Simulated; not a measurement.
# PbS: the change of energy above lowest point with volume scale

Results calculated with an electronic-structure code, not measured. Free energy against uniform scaling of the volume at fixed shape and fractions; periodic cell, basis, potentials, k mesh and filling as listed.

The cell before it is scaled or strained (space group Cmc2_1, No. 36):
```
CELL_PARAMETERS angstrom
2.05690 -3.56580 0.00000
2.05690 3.56580 0.00000
0.00000 0.00000 7.55990
ATOMIC_POSITIONS crystal
Pb 0.00103 0.99897 0.48673
Pb 0.99897 0.00103 0.98673
S 0.66714 0.33286 0.69247
S 0.33286 0.66714 0.19247
```

Settings of every row: functional LDA; dispersion none; potentials PAW; wave cutoff 435.38 eV; density cutoff 1741.5 eV; k mesh 6x6x4; k shift 0x0x0; occupations fixed; smearing width 0 eV; spin none.

Limits: coarse k mesh, up to 40 meV an atom off; minimum outside the range; no spin-orbit coupling, which can matter with elements this heavy; the cell comes from a prototype or a list of computed structures and needn't be the stable phase.

| row | volume scale | V (Å³/atom) | energy above lowest point (meV/atom) |
| --- | --- | --- | --- |
| 1 | 0.94 | 26.061 | 0 |
| 2 | 0.96 | 26.615 | 2.5 |
| 3 | 0.98 | 27.17 | ? |
| 4 | 1 | 27.724 | 19.1 |
| 5 | 1.02 | 28.279 | 32.3 |
| 6 | 1.04 | 28.833 | 48.3 |
| 7 | 1.06 | 29.387 | 66.8 |

Question: what energy above lowest point should row 3 give?

Worked fit of energy above lowest point. Take u = (V_r/V)^(2/3) − 1 with V_r = 28.002 Å³ an atom, which is twice the finite (Eulerian) strain; such expansions in the strain, on which the Birch-Murnaghan equation of state is built, carry the rest volume and the bulk modulus. The shown rows have u = 0.04906, 0.03445, 0.00667, -0.00654, -0.01931, -0.03167. Least squares give energy above lowest point = 25.33 − 1002.2 × u + 9774 × u² + 2585 × u³ meV/atom; a parabola predicts inner rows, each left out in turn, worse (root mean square 0.056 against 0.032 meV/atom). All shown rows lie on it to the printed digit. The withheld row has u = 0.02031, so the fit gives 25.33 − 1002.2 × (0.02031) + 9774 × (0.02031)² + 2585 × (0.02031)³ = 9.0 meV/atom.

The calculation gave 9 meV/atom. The fit meets it to the printed digit.

Timing: 7 timed runs behind this (inputs of 4 atoms) took 6 to 7 s of wall time each (median 6.8 s), on one thread of Arm Neoverse V1. The hosts were shared, and the program was a development build.
